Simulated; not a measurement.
The system is BaCo2As2.

```
Ba As Co
1.0
    -2.00097    2.00097    6.19561
     2.00097   -2.00097    6.19561
     2.00097    2.00097   -6.19561
Ba As Co
1 2 2
Direct
  0.00000 0.00000 0.00000
  0.34292 0.34292 0.00000
  0.65708 0.65708 0.00000
  0.25000 0.75000 0.50000
  0.75000 0.25000 0.50000
```

The cell is a database's computed one.

| Quantity | Value |
| --- | --- |
| Program | unnamed code |
| Task | relaxation of cell and atoms |
| Functional | revPBE |
| Potentials or basis | built-in PAW |
| Cutoff | 420 eV (not typed: the program's choice for these potentials) |
| k mesh | 9 × 9 × 9 |
| Occupations | fermi-dirac, width 0.05 eV |
| Spin | collinear spin, ferromagnetic start |
| Starting moments | [0.0, 0.0, 0.0, 2.0, 2.0] μB |

At the start: volume 19.85 Å³/atom.

Problem. How do energy, volume and symmetry change on relaxing?

Solution. It ends after 6 steps and the volume is 20.30 Å³/atom (+2.3 %); space group I4/mmm (No. 139, to 0.05 Å); moment 1.07 μB per cell.

Step by step:
```csv
step,energy change (eV),largest force (eV/Å),volume (Å³)
1,0.0000,0.6630,99.23
2,-0.0413,0.2597,100.79
3,-0.0487,0.0092,101.38
4,-0.0487,0.0055,101.65
5,-0.0488,0.0008,101.50
6,-0.0495,0.0006,101.50
```

Final structure:
```xyz
5
Lattice="-2.0030 2.0030 6.3251 2.0030 -2.0030 6.3251 2.0030 2.0030 -6.3251" Properties=species:S:1:pos:R:3 pbc="T T T"
Ba    0.0000    0.0000    0.0000
As    0.0000    0.0000    4.3785
As    0.0000    0.0000    8.2717
Co    2.0030    0.0000    3.1626
Co    0.0000    2.0030    3.1626
```

Caveat: the plane-wave basis is chosen anew once the cell has moved, so the energies of steps on either side of that aren't comparable; the PAW data sets come from PBE, with cores solved anew for the run's functional, which leaves a small shift of forces and pressure.

The revPBE cell relaxation behind this (5 atoms in its input) needed 66 s of wall time on 2 threads of AMD EPYC 9R45 (Zen 5), with a peak memory of 0.88 GiB. The command was `dft run input.yaml --threads 2 --pin off --max-ram 5632MiB --backend cpu --events-out ev --progress --plain --runs-dir out`. The host was shared, so the time is rough. The program was a development build.
